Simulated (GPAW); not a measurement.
Runs of GPAW 26.7.0 on ZnO (zincite). The structure is hexagonal, space group P6_3mc (No. 186). Conventional cell: a = 3.249 Å, b = 3.249 Å, c = 5.206 Å, α = 90.00°, β = 90.00°, γ = 120.00°. Zn (site symmetry 3m) is surrounded by 4 O at 1.97 to 1.98 Å. Around O (site symmetry 3m) lie 4 Zn at 1.97 to 1.98 Å. 

```csv
task,level,potentials or basis,cell,k mesh,maxiter,optimizer,fmax,max steps,older calculator (legacy_gpaw),gap on the mesh (eV),pressure (GPa),relaxed volume (Å³/atom),largest force (eV/Å)
relaxation of cell and atoms,PBEsol+D3(BJ),"PAW data sets generated in the run's folder for this functional, pw",relaxed,6 × 6 × 4,150,BFGS,0.02 eV/Å,60,-,0.72,-0.1,11.57,0.01
band structure,optB88-vdW,"GPAW PAW data sets (gpaw-data 1.2.1), pw",as given,6 × 6 × 3,150,-,-,-,yes,0.96,-,-,0.07
band structure,r2SCAN,"GPAW PAW data sets (gpaw-data 1.2.1), pw",as given,8 × 8 × 4,150,-,-,-,-,1.24,-1.7,-,0.07
relaxation of cell and atoms,PW91,"PAW data sets generated in the run's folder for this functional, pw",relaxed,6 × 6 × 3,150,FIRE,0.05 eV/Å,40,-,0.77,0.1,12.21,0.04
relaxation of cell and atoms,PW91+D4,"PAW data sets generated in the run's folder for this functional, pw",relaxed,6 × 6 × 3,150,BFGS,0.01 eV/Å,40,-,0.79,0.0,11.97,0.01
band structure,vdW-DF,"GPAW PAW data sets (gpaw-data 1.2.1), pw",as given,6 × 6 × 3,150,-,-,-,-,1.09,-,-,(a)
relaxation of cell and atoms,r4SCAN,"GPAW PAW data sets (gpaw-data 1.2.1), pw",relaxed,6 × 6 × 3,150,LBFGS,0.02 eV/Å,60,-,1.22,0.0,(b),0.01
band structure,revPBE,"the program's PAW data sets (release 1.2.1) made for this functional, pw",as given,6 × 6 × 3,150,-,-,-,-,0.87,9.1,-,0.08
band structure,LDA,"the program's PAW data sets (release 1.2.1) made for this functional, pw",as given,9 × 9 × 5,150,-,-,-,-,0.73,-8.3,-,0.05
band structure,PBEsol,"PAW data sets generated in the run's folder for this functional, pw",as given,9 × 9 × 5,150,-,-,-,-,0.69,-1.5,-,0.06
band structure,LDA,"JTH PAW 2.0, LDA, pw",as given,6 × 6 × 3,150,-,-,-,-,0.73,-8.1,-,0.05
single point,PBE,"SG15 ONCV 1.2, pw",as given,8 × 8 × 4,80,-,-,-,-,0.86,-16.3,-,0.14
```

Alike in all rows: no spin polarisation; cutoff (eV) 800; smearing fermi-dirac 0.05 eV.

Task: Fill in the values left out.

Result: (a) 0.09; (b) 11.72.

Caveats: the real-space grid changes only in steps as the cell moves (some runs); the PAW data sets were made with another functional, which shifts forces and pressure a little (some runs); an odd mesh through Γ misses points on the zone boundary, where band edges often lie (some runs); the program truncates these outside data sets (some runs); so large a pressure means that the cell lies far from this level's equilibrium, or that cutoff or potentials fall short (some runs).

Not every run made on this cell is shown here.

Cost: 12 timed runs behind this (inputs of 4 atoms) needed 64 s to 31 min of wall time each (median 2.6 min), on one thread of various Arm Neoverse and Intel Xeon processors. For example: PBE single point, 64 s; vdW-DF band structure, 1.7 min; PBEsol+D3(BJ) cell relaxation, 2.4 min; optB88-vdW band structure, 2.8 min; PW91+D4 cell relaxation, 7 min; r4SCAN cell relaxation, 31 min. The times give a sense of scale, and aren't a controlled comparison. The hosts were shared with other jobs, which can slow a run.
